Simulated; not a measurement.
# Relaxation of BeGa26As27

These are results of DFT LDA, scalar-relativistic, plane waves, PAW, not measurements. Settings: 420 eV cutoff, 2×2×2 k-mesh, Gaussian smearing of 0.02 eV, collinear spin.

What was changed: Be on a Ga site (Wyckoff letter a), charge +0, atoms relaxed at the host's cell.

The starting moments were lost, and the run ended without a moment.

In a supercell of 54 atoms the defect feels its periodic images, and the cell reads as a metal on the mesh, so a level in the gap can't be told from a carrier in the bands.

Command:

```bash
dft run input.yaml --threads 8 --pin off --max-ram 20480MiB --backend cpu --events-out ev --progress --plain --runs-dir out
```

Input:

```yaml
crystal:
  lattice:
    - [-8.4050723877, -8.4050723877, 0.0]
    - [0.0, -8.4050723877, 8.4050723877]
    - [-8.4050723877, 0.0, 8.4050723877]
  atoms:
    - { symbol: Be, position: [0.6623009326, 0.013040273, -0.0034577997], spin: 0.2 }
    - { symbol: Ga, position: [0.3333333333, 0.0, 0.0] }
    - { symbol: Ga, position: [0.0, 0.0, 0.0] }
    - { symbol: Ga, position: [0.6666666667, 0.3333333333, 0.0] }
    - { symbol: Ga, position: [0.3333333333, 0.3333333333, 0.0] }
    - { symbol: Ga, position: [0.0, 0.3333333333, 0.0] }
    - { symbol: Ga, position: [0.6666666667, 0.6666666667, 0.0] }
    - { symbol: Ga, position: [0.3333333333, 0.6666666667, 0.0] }
    - { symbol: Ga, position: [0.0, 0.6666666667, 0.0] }
    - { symbol: Ga, position: [0.6666666667, 0.0, 0.3333333333] }
    - { symbol: Ga, position: [0.3333333333, 0.0, 0.3333333333] }
    - { symbol: Ga, position: [0.0, 0.0, 0.3333333333] }
    - { symbol: Ga, position: [0.6666666667, 0.3333333333, 0.3333333333] }
    - { symbol: Ga, position: [0.3333333333, 0.3333333333, 0.3333333333] }
    - { symbol: Ga, position: [0.0, 0.3333333333, 0.3333333333] }
    - { symbol: Ga, position: [0.6666666667, 0.6666666667, 0.3333333333] }
    - { symbol: Ga, position: [0.3333333333, 0.6666666667, 0.3333333333] }
    - { symbol: Ga, position: [1.0, 0.6666666667, 0.3333333333] }
    - { symbol: Ga, position: [0.6666666667, 0.0, 0.6666666667] }
    - { symbol: Ga, position: [0.3333333333, 0.0, 0.6666666667] }
    - { symbol: Ga, position: [0.0, 0.0, 0.6666666667] }
    - { symbol: Ga, position: [0.6666666667, 0.3333333333, 0.6666666667] }
    - { symbol: Ga, position: [0.3333333333, 0.3333333333, 0.6666666667] }
    - { symbol: Ga, position: [1.0, 0.3333333333, 0.6666666667] }
    - { symbol: Ga, position: [0.6666666667, 0.6666666667, 0.6666666667] }
    - { symbol: Ga, position: [0.3333333333, 0.6666666667, 0.6666666667] }
    - { symbol: Ga, position: [0.0, 0.6666666667, 0.6666666667] }
    - { symbol: As, position: [0.9166666667, 0.25, 0.25] }
    - { symbol: As, position: [0.5833333333, 0.25, 0.25] }
    - { symbol: As, position: [0.25, 0.25, 0.25] }
    - { symbol: As, position: [0.9166666667, 0.5833333333, 0.25] }
    - { symbol: As, position: [0.5833333333, 0.5833333333, 0.25] }
    - { symbol: As, position: [0.25, 0.5833333333, 0.25] }
    - { symbol: As, position: [0.9166666667, 0.9166666667, 0.25] }
    - { symbol: As, position: [0.58321198, 0.9216524103, 0.246744922], spin: 0.2 }
    - { symbol: As, position: [0.25, 0.9166666667, 0.25] }
    - { symbol: As, position: [0.9166666667, 0.25, 0.5833333333] }
    - { symbol: As, position: [0.5833333333, 0.25, 0.5833333333] }
    - { symbol: As, position: [0.25, 0.25, 0.5833333333] }
    - { symbol: As, position: [0.9166666667, 0.5833333333, 0.5833333333] }
    - { symbol: As, position: [0.5833333333, 0.5833333333, 0.5833333333] }
    - { symbol: As, position: [0.25, 0.5833333333, 0.5833333333] }
    - { symbol: As, position: [0.9166666667, 0.9166666667, 0.5833333333] }
    - { symbol: As, position: [0.5833333333, 0.9166666667, 0.5833333333] }
    - { symbol: As, position: [0.25, 0.9166666667, 0.5833333333] }
    - { symbol: As, position: [0.9166666667, 0.25, 0.9166666667] }
    - { symbol: As, position: [0.5921933908, 0.2357635974, 0.9199473896], spin: 0.2 }
    - { symbol: As, position: [0.25, 0.25, 0.9166666667] }
    - { symbol: As, position: [0.9166666667, 0.5833333333, 0.9166666667] }
    - { symbol: As, position: [0.5833333333, 0.5833333333, 0.9166666667] }
    - { symbol: As, position: [0.25, 0.5833333333, 0.9166666667] }
    - { symbol: As, position: [0.919957831, 0.9142337532, 0.9133389025], spin: 0.2 }
    - { symbol: As, position: [0.5735304904, 0.9307370963, 0.9059688933], spin: 0.2 }
    - { symbol: As, position: [0.25, 0.9166666667, 0.9166666667] }
  host:
    lattice:
      - [0.0, 2.8016907959, 2.8016907959]
      - [2.8016907959, 0.0, 2.8016907959]
      - [2.8016907959, 2.8016907959, 0.0]
    atoms:
      - { symbol: Ga, position: [0.0, 0.0, 0.0] }
      - { symbol: As, position: [0.75, 0.75, 0.75] }
basis:
  ecutwfc: 420
  xc_grid: 2
kpoints:
  mp_grid: { grid: [2, 2, 2], shift: [0.0, 0.0, 0.0] }
hamiltonian:
  xc: lda
scf:
  occupations: { method: gaussian, width: 0.02 }
output:
  forces: true
  stress: false
  eigenvalues: true
  populations: true
  charged_corrections:
    defect_position: [0.66666667, 0.0, 0.0]
    epsilon: [[15.8256, 0.0, 0.0], [0.0, 15.8256, 0.0], [0.0, 0.0, 15.8256]]
  write_density: true
  write_potential: true
  elf: true
  volumetric_format: npy
magnetization:
  spin_polarized: true
relax:
  adjacent_minimum: "off"
  f_tol: 0.025
  max_steps: 45
```

F is the free energy.

Steps:

```json
{"step": "1", "F − F(1) (eV)": "0.0000", "largest force component (eV/Å)": "2.264"}
{"step": "2", "F − F(1) (eV)": "-0.6498", "largest force component (eV/Å)": "0.676"}
{"step": "3", "F − F(1) (eV)": "-0.7103", "largest force component (eV/Å)": "0.021"}
{"step": "4", "F − F(1) (eV)": "-0.7103", "largest force component (eV/Å)": "0.022"}
```

Relaxed structure:

```yaml
crystal:
  lattice:
    - [-8.40507, -8.40507, 0.00000]
    - [0.00000, -8.40507, 8.40507]
    - [-8.40507, 0.00000, 8.40507]
  atoms:
    - { symbol: Be, position: [0.66662, 0.00031, 0.99985] }
    - { symbol: Ga, position: [0.33851, 0.99877, 0.99795] }
    - { symbol: Ga, position: [0.99765, 0.99868, 0.99807] }
    - { symbol: Ga, position: [0.66488, 0.33151, 0.99814] }
    - { symbol: Ga, position: [0.33908, 0.33110, 0.99817] }
    - { symbol: Ga, position: [0.99998, 0.33407, 0.99918] }
    - { symbol: Ga, position: [0.66476, 0.67296, 0.99793] }
    - { symbol: Ga, position: [0.33356, 0.66716, 0.99890] }
    - { symbol: Ga, position: [0.99806, 0.67249, 0.99794] }
    - { symbol: Ga, position: [0.66464, 0.99868, 0.33107] }
    - { symbol: Ga, position: [0.33887, 0.99855, 0.33110] }
    - { symbol: Ga, position: [0.99995, 0.99988, 0.33317] }
    - { symbol: Ga, position: [0.66605, 0.33413, 0.33306] }
    - { symbol: Ga, position: [0.33370, 0.33319, 0.33264] }
    - { symbol: Ga, position: [0.00014, 0.33391, 0.33313] }
    - { symbol: Ga, position: [0.66487, 0.67273, 0.33091] }
    - { symbol: Ga, position: [0.33375, 0.66746, 0.33259] }
    - { symbol: Ga, position: [0.99948, 0.66740, 0.33258] }
    - { symbol: Ga, position: [0.66467, 0.99883, 0.67164] }
    - { symbol: Ga, position: [0.33355, 0.99927, 0.66681] }
    - { symbol: Ga, position: [0.99798, 0.99855, 0.67187] }
    - { symbol: Ga, position: [0.66506, 0.33135, 0.67191] }
    - { symbol: Ga, position: [0.33378, 0.33323, 0.66680] }
    - { symbol: Ga, position: [0.99953, 0.33316, 0.66678] }
    - { symbol: Ga, position: [0.66572, 0.66713, 0.66672] }
    - { symbol: Ga, position: [0.33366, 0.66711, 0.66673] }
    - { symbol: Ga, position: [0.99946, 0.66750, 0.66683] }
    - { symbol: As, position: [0.91667, 0.25026, 0.24956] }
    - { symbol: As, position: [0.58399, 0.24967, 0.24911] }
    - { symbol: As, position: [0.25056, 0.24949, 0.24916] }
    - { symbol: As, position: [0.91613, 0.58401, 0.24904] }
    - { symbol: As, position: [0.58402, 0.58426, 0.24897] }
    - { symbol: As, position: [0.25000, 0.58366, 0.24958] }
    - { symbol: As, position: [0.91588, 0.91761, 0.24904] }
    - { symbol: As, position: [0.58877, 0.92263, 0.23305] }
    - { symbol: As, position: [0.25041, 0.91771, 0.24899] }
    - { symbol: As, position: [0.91629, 0.24953, 0.58334] }
    - { symbol: As, position: [0.58404, 0.24979, 0.58331] }
    - { symbol: As, position: [0.25009, 0.24997, 0.58315] }
    - { symbol: As, position: [0.91641, 0.58368, 0.58314] }
    - { symbol: As, position: [0.58396, 0.58287, 0.58250] }
    - { symbol: As, position: [0.24998, 0.58375, 0.58311] }
    - { symbol: As, position: [0.91591, 0.91776, 0.58338] }
    - { symbol: As, position: [0.58379, 0.91729, 0.58244] }
    - { symbol: As, position: [0.24957, 0.91727, 0.58248] }
    - { symbol: As, position: [0.91611, 0.24959, 0.91697] }
    - { symbol: As, position: [0.58908, 0.23359, 0.92171] }
    - { symbol: As, position: [0.25047, 0.24963, 0.91697] }
    - { symbol: As, position: [0.91595, 0.58417, 0.91705] }
    - { symbol: As, position: [0.58384, 0.58304, 0.91693] }
    - { symbol: As, position: [0.24979, 0.58257, 0.91697] }
    - { symbol: As, position: [0.90026, 0.92247, 0.92163] }
    - { symbol: As, position: [0.58865, 0.92277, 0.92154] }
    - { symbol: As, position: [0.24931, 0.91725, 0.91692] }
```

The run converged. The run took 18 min on 8 threads of Intel(R) Xeon(R) Processor @ 2.50GHz (Skylake/Cascade Lake), on a shared host, peak memory 15 GiB.